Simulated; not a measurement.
Al$_{2}$O$_{3}$: a vibration from a frozen displacement

All numbers below come from DFT r2SCAN, scalar-relativistic, plane waves, PAW. Settings: plane waves to 500 eV, k-mesh 6×6×6 (Γ-centred), Gaussian smearing 0.05 eV. No spin polarisation. Energies are free energies at this smearing, counted from the undisturbed cell; pressure is positive in compression.

The undisturbed cell (relaxed at this level):

```
Al O
1.0
     2.37957    1.37385    4.33164
    -2.37957    1.37385    4.33164
     0.00000   -2.74769    4.33164
Al O
4 6
Direct
  0.85192 0.85192 0.85192
  0.64808 0.64808 0.64808
  0.14808 0.14808 0.14808
  0.35192 0.35192 0.35192
  0.05639 0.44361 0.75000
  0.75000 0.05639 0.44361
  0.44361 0.75000 0.05639
  0.94361 0.55639 0.25000
  0.25000 0.94361 0.55639
  0.55639 0.25000 0.94361
```

Atom 1 (Al) is moved by x along the Cartesian unit vector (0.496, -0.740, 0.453); the cell and all other atoms stay fixed. The cell's volume is 84.96 Å³; the moved atoms weigh 26.982 u together and the others 176.939 u.

```csv
x (Å),ΔE (meV/cell),total force on the moved atoms along the move (eV/Å),pressure (GPa)
-0.1000,95.27,1.8832,0.3652
-0.0667,42.80,1.2684,0.1404
-0.0333,10.82,0.6447,0.0097
0.0000,0.00,-0.0004,-0.0237
0.0167,2.81,-0.3379,-0.0028
0.0333,11.29,-0.6856,0.0439
0.0500,25.75,-1.0499,0.1178
0.0667,46.45,-1.4312,0.2195
0.0833,73.48,-1.8294,0.3492
0.1000,107.53,-2.2519,0.5096
```

Q: What frequency belongs to this motion?

A: The force constant is k = −dF/dx = 19.931 eV/Å², from the parabola through x = -0.0333, 0 and 0.0167. In every cell the moved atoms swing against the rest, so the mass is μ = m₁m₂/(m₁ + m₂) = 23.411 u, and ν̃ = 521.5 cm⁻¹ × √(|k|/μ) = 481 cm⁻¹. The pattern needn't be a normal mode: ν̃² is then a weighted mean of the squared nonzero frequencies at the zone centre of this cell, taken without macroscopic field, so it lies between the lowest and the highest of them.

Q: How far does the harmonic law reach?

A: At x = -0.100 Å, kx²/2 = 99.65 meV against the computed 95.27 meV (-4.4 %): the well is still close to harmonic there.

Time and hardware: 10 of the runs behind this (r2SCAN single point; inputs of 10 atoms) took 3.2 to 16 s of wall time each (median 14 s), on 2 threads of AMD EPYC 9R45 (Zen 5). Launch command: `dft run input.yaml --threads 2 --pin off --max-ram 5120MiB --backend cpu --events-out ev --progress --plain --runs-dir out`. The hosts were shared, and the program was a development build.
